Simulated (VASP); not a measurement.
## Sn3Ge: equation of state with PBE

Crystal: Sn3Ge.

```
CELL_PARAMETERS angstrom
0.00000 3.70882 3.70882
3.70882 0.00000 3.70882
3.70882 3.70882 0.00000
ATOMIC_POSITIONS crystal
Sn 0.50000 0.50000 0.50000
Sn 0.75000 0.75000 0.75000
Sn 0.25000 0.25000 0.25000
Ge 0.00000 0.00000 0.00000
```

The cell comes from a database or a generator and needn't be the stable form of this composition.

| Item | Value |
| --- | --- |
| Program | VASP 6.6.1 |
| Task | equation of state |
| Functional | PBE |
| Potentials or basis | VASP PAW PBE potentials, release 64 (Sn_d, Ge_d) |
| Cutoff | 520 eV |
| k mesh | 6 × 6 × 6 |
| Occupations | fermi-dirac, width 0.05 eV |
| Spin | no spin polarisation |

| Item | Value |
| --- | --- |
| Equilibrium volume | 25.67 Å³/atom |
| Bulk modulus | 47 GPa |
| Pressure derivative of the bulk modulus | 4.8 (rough: it moves with the points fitted) |

Energy against volume, from the lowest point:
| volume (Å³/atom) | energy (meV/atom) |
| --- | --- |
| 23.978 | 18.66 |
| 24.488 | 8.63 |
| 24.998 | 2.56 |
| 25.508 | 0.00 |
| 26.018 | 0.52 |
| 26.528 | 3.81 |
| 27.039 | 9.64 |

All runs of the series together: 6 min on 1 thread of Intel(R) Xeon(R) Platinum 8375C CPU @ 2.90GHz (Ice Lake), with other jobs on the host.
